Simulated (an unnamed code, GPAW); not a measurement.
SrGaSiH: PBE in single-zeta orbitals, run from Python

These are simulated results from GPAW 26.7.0, not measurements. The cell began as a measured structure and was relaxed with r2SCAN in plane waves (unnamed code). All runs are without spin polarisation.

The symmetry is P3m1 (No. 156, trigonal); a = 4.166 Å, c = 4.979 Å in the conventional setting, 18.71 Å³ an atom. Sr has 3 H at 2.46 Å and 6 Si at 3.28–3.65 Å; Ga has 1 H at 1.74 Å and 3 Si at 2.46 Å; Si has 3 Ga at 2.46 Å and 6 Sr at 3.28–3.65 Å; H has 1 Ga at 1.74 Å and 3 Sr at 2.46 Å.

The basis is minimal: single zeta, one radial function for each shell that the log's basis lists. It describes the filled bands fairly and the empty ones poorly.

run.py reads:

```python
import json
from ase import Atoms
from gpaw import GPAW, PW, FermiDirac

atoms = Atoms(['Sr', 'Ga', 'Si', 'H'],
              cell=[[4.166319, 0.0, 0.0], [-2.08316, 3.608138, -0.0], [0.0, -0.0, 4.978564]],
              scaled_positions=[[-0.0, -0.0, -0.000116], [0.666667, 0.333333, 0.550037], [0.333333, 0.666667, 0.447531], [0.666667, 0.333333, 0.899448]],
              pbc=True)
calc = GPAW(mode='lcao', basis='sz(dzp)', h=0.2, xc='PBE', kpts={'size': (6, 6, 4), 'gamma': True},
            occupations=FermiDirac(0.02), maxiter=100, legacy_gpaw=True, txt='gpaw.txt')
atoms.calc = calc
res = {'energy': atoms.get_potential_energy(force_consistent=True)}
res['electrons'] = calc.get_number_of_electrons()
res['k'] = calc.get_ibz_k_points().tolist()
res['levels'] = [calc.get_eigenvalues(kpt=i).tolist() for i in range(len(res['k']))]
points = [[0.0, 0.0, 0.0], [0.5, 0.0, 0.0], [0.333333, 0.333333, 0.0], [0.0, 0.0, 0.5], [0.5, 0.0, 0.5], [0.333333, 0.333333, 0.5], [-0.020833, 0.007812, -0.5], [0.0, 0.5, 0.0]]
bands = calc.fixed_density(kpts=points, symmetry='off', txt='bands.txt')
res['points'] = [bands.get_eigenvalues(kpt=i).tolist() for i in range(len(points))]
json.dump(res, open('results.json', 'w'))
print('free energy (eV):', round(res['energy'], 5))
```

Command: `python run.py`.

The log gpaw.txt, trimmed of paths, versions and times, then the last line on the terminal. An iter line gives the energy in eV and the logarithms of the changes of orbitals (plane waves alone) and density (c: converged):

```
___ ___ ___ _ _ _
 |   |   |_  | | | |

 | | | | | . | | | |

 |__ |  _|___|_____|  26.7.0
 |___|_|

Input parameters:
  basis: sz(dzp)
  h: 0.2
  kpts: {gamma: True,
         size: (6, 6, 4)}
  maxiter: 100
  mode: lcao
  occupations: {fixmagmom: False,
                name: fermi-dirac,
                width: 0.02}
  xc: PBE

System changes: positions, numbers, cell, pbc, initial_charges, initial_magmoms

Initialize ...

species:
  Sr:
    name:    Strontium
    Z:       38.0
    valence: 10
    core:    28
    charge:  0.0  # [|e|]
    compensation charges:
      type: gauss
      rc: 0.40  # [Å]
      lmax: 2
    cutoffs:
      filter: 2.39  # [Å]
      core: 1.85  # [Å]
    projectors
    | kind |    occ | energy [eV] | rcut [Å] |

    |------|--------|-------------|----------|

    |   4s |  2.000 |     -40.883 |    1.291 |

    |   5s |  2.000 |      -3.525 |    1.291 |

    |   4p |  6.000 |     -22.826 |    1.291 |

    |    p |        |       4.386 |    1.291 |

    |    d |        |       0.000 |    1.254 |

    LCAO basis set for Sr:
      Name: sz(dzp)
      Number of radial functions: 5
      Number of spherical harmonics: 13
        l=0, rc=4.2969 Bohr: 4s-sz confined orbital
        l=0, rc=11.4688 Bohr: 5s-sz confined orbital
        l=1, rc=5.0781 Bohr: 4p-sz confined orbital
        l=1, rc=14.8281 Bohr: 5p-sz confined orbital
        l=2, rc=11.1875 Bohr: 4d-sz confined orbital
      Number of RI-basis functions 0

  Ga:
    name:    Gallium
    Z:       31.0
    valence: 3
    core:    28
    charge:  0.0  # [|e|]
    compensation charges:
      type: gauss
      rc: 0.37  # [Å]
      lmax: 2
    cutoffs:
      filter: 2.06  # [Å]
      core: 4.17  # [Å]
    projectors
    | kind |    occ | energy [eV] | rcut [Å] |

    |------|--------|-------------|----------|

    |   4s |  2.000 |      -8.945 |    1.164 |

    |   4p |  1.000 |      -2.580 |    1.164 |

    |    s |        |      18.266 |    1.164 |

    |    p |        |      24.631 |    1.164 |

    |    d |        |       0.000 |    1.164 |

    LCAO basis set for Ga:
      Name: sz(dzp)
      Number of radial functions: 2
      Number of spherical harmonics: 4
        l=0, rc=7.2656 Bohr: 4s-sz confined orbital
        l=1, rc=10.3438 Bohr: 4p-sz confined orbital
      Number of RI-basis functions 0

  Si:
    name:    Silicon
    Z:       14.0
    valence: 4
    core:    10
    charge:  0.0  # [|e|]
    compensation charges:
      type: gauss
      rc: 0.33  # [Å]
      lmax: 2
    cutoffs:
      filter: 1.86  # [Å]
      core: 2.06  # [Å]
    projectors
    | kind |    occ | energy [eV] | rcut [Å] |

    |------|--------|-------------|----------|

    |   3s |  2.000 |     -10.812 |    1.058 |

    |   3p |  2.000 |      -4.081 |    1.058 |

    |    s |        |      16.399 |    1.058 |

    |    p |        |      23.130 |    1.058 |

    |    d |        |       0.000 |    1.058 |

    LCAO basis set for Si:
      Name: sz(dzp)
      Number of radial functions: 2
      Number of spherical harmonics: 4
        l=0, rc=6.8594 Bohr: 3s-sz confined orbital
        l=1, rc=9.0625 Bohr: 3p-sz confined orbital
      Number of RI-basis functions 0

  H:
    name:    Hydrogen
    Z:       1.0
    valence: 1
    core:    0
    charge:  0.0  # [|e|]
    compensation charges:
      type: gauss
      rc: 0.15  # [Å]
      lmax: 2
    cutoffs:
      filter: 0.85  # [Å]
      core: 0.53  # [Å]
    projectors
    | kind |    occ | energy [eV] | rcut [Å] |

    |------|--------|-------------|----------|

    |   1s |  1.000 |      -6.494 |    0.476 |

    |    s |        |      20.717 |    0.476 |

    |    p |        |       0.000 |    0.476 |

    LCAO basis set for H:
      Name: sz(dzp)
      Number of radial functions: 1
      Number of spherical harmonics: 1
        l=0, rc=6.4219 Bohr: 1s-sz confined orbital
      Number of RI-basis functions 0

Reference energy: -147280.275949  # eV

Spin-paired calculation

Convergence criteria:
 Maximum [total energy] change in last 3 cyles: 0.0005 eV / valence electron
 Maximum integral of absolute [dens]ity change: 0.0001 electrons / valence electron
 Maximum integral of absolute [eigenst]ate change: 4e-08 eV^2 / valence electron
 Maximum number of scf [iter]ations: 100
 (Square brackets indicate name in SCF output, whereas a 'c' in
 the SCF output indicates the quantity has converged.)

Symmetries present (total): 1

  ( 1  0  0)
  ( 0  1  0)
  ( 0  0  1)

144 k-points: 6 x 6 x 4 Monkhorst-Pack grid + [1/12,1/12,1/8]
76 k-points in the irreducible part of the Brillouin zone
       k-points in crystal coordinates                weights
   0:     0.00000000    0.00000000    0.00000000          1/144
   1:     0.00000000    0.00000000    0.25000000          2/144
   2:     0.00000000    0.00000000    0.50000000          1/144
   3:     0.00000000    0.16666667   -0.25000000          2/144
   4:     0.00000000    0.16666667    0.00000000          2/144
   5:     0.00000000    0.16666667    0.25000000          2/144
   6:     0.00000000    0.16666667    0.50000000          2/144
   7:     0.00000000    0.33333333   -0.25000000          2/144
   8:     0.00000000    0.33333333    0.00000000          2/144
   9:     0.00000000    0.33333333    0.25000000          2/144
          ...
  75:     0.50000000    0.50000000    0.50000000          1/144

Wave functions: LCAO
  Diagonalizer: Serial LAPACK
  Atomic Correction: dense with blas
  Data-type: complex

Occupation numbers: Fermi-Dirac:
  width: 0.0200  # eV

Eigensolver
   LCAO using direct dense diagonalizer

Densities:
  Coarse grid: 20*20*24 grid
  Fine grid: 40*40*48 grid
  Total Charge: 0.000000

Density mixing:
  Method: separate
  Backend: msr1
  Linear mixing parameter: 0.05
  old densities: 10
  Width of damping distribution: 1.1
  Damping of long wavelength oscillations: 20

Hamiltonian:
  XC and Coulomb potentials evaluated on a 40*40*48 grid
  Using the PBE Exchange-Correlation functional
  Interpolation: tri-quintic (5. degree polynomial)
  Poisson solver: FastPoissonSolver using
    Stencil: 8*3+1=25 point O(h^6) finite-difference Laplacian
    FFT axes: [np.int64(0), np.int64(1), np.int64(2)]
    FST axes: []

XC parameters: PBE with 2 nearest neighbor stencil

Total number of cores used: 1

Number of atoms: 4
Number of atomic orbitals: 22
Number of bands in calculation: 14
Number of valence electrons: 18
Bands to converge: occupied
Positions:
   0 Sr     0.000000    0.000000   -0.000578    ( 0.0000,  0.0000,  0.0000)
   1 Ga     2.083161    1.202711    2.738394    ( 0.0000,  0.0000,  0.0000)
   2 Si    -0.000002    2.405427    2.228062    ( 0.0000,  0.0000,  0.0000)
   3 H      2.083161    1.202711    4.477959    ( 0.0000,  0.0000,  0.0000)

Unit cell:
           periodic     x           y           z      points  spacing
  1. axis:    yes    4.166319    0.000000    0.000000    20     0.1804
  2. axis:    yes   -2.083160    3.608138   -0.000000    20     0.1804
  3. axis:    yes    0.000000   -0.000000    4.978564    24     0.2074

  Lengths:   4.166319   4.166319   4.978564
  Angles:   90.000000  90.000000 120.000007

Effective grid spacing dv^(1/3) = 0.1983

iter:   1   -14.421631        c
iter:   2   -14.366878        c -1.05
iter:   3   -14.087371        c -1.07
iter:   4   -14.087248        c -1.89
iter:   5   -14.087492c       c -2.16
iter:   6   -14.087471c       c -3.31
iter:   7   -14.087469c       c -3.87
iter:   8   -14.087469c       c -4.32c

Converged after 8 iterations.

Energy contributions relative to reference atoms: (reference = -147280.275949)

Kinetic:        +24.149283
Potential:      -18.291035
External:        +0.000000
XC:             -19.824124
Entropy (-ST):   -0.000000
Local:           -0.121593
SIC:             +0.000000
--------------------------
Free energy:    -14.087469
Extrapolated:   -14.087469

Showing only first 2 kpts
 Kpt  Band  Eigenvalues  Occupancy
  0     7      5.16243    2.00000
  0     8      5.16252    2.00000
  0     9      7.13740    0.00000
  0    10      9.73037    0.00000

  1     7      5.35484    2.00000
  1     8      5.35493    2.00000
  1     9      7.30688    0.00000
  1    10      8.54341    0.00000

Fermi level: 6.25891

Gap: 0.764 eV
Transition (v -> c):
  (s=0, k=2, n=8, [0.00, 0.00, 0.50]) -> (s=0, k=73, n=9, [0.50, 0.50, 0.00])
Direct/indirect transitions are different
Direct gap: 1.324 eV
Transition at: (s=0, k=2, n=8, [0.00, 0.00, 0.50])

free energy (eV): -14.08747
```

The gap in the log is over the mesh alone; results.json adds the listed points. PBE in single-zeta orbitals gives a gap of 0.76 eV. On the same cell, plane-wave PBE (unnamed code, 12×12×6 k points and the special points) gives a gap of 0.47 eV and r2SCAN a gap of 0.69 eV; on shared hosts these took about 18 and 37 core-seconds on the 4-atom cell. Semilocal gaps usually lie below measured ones.
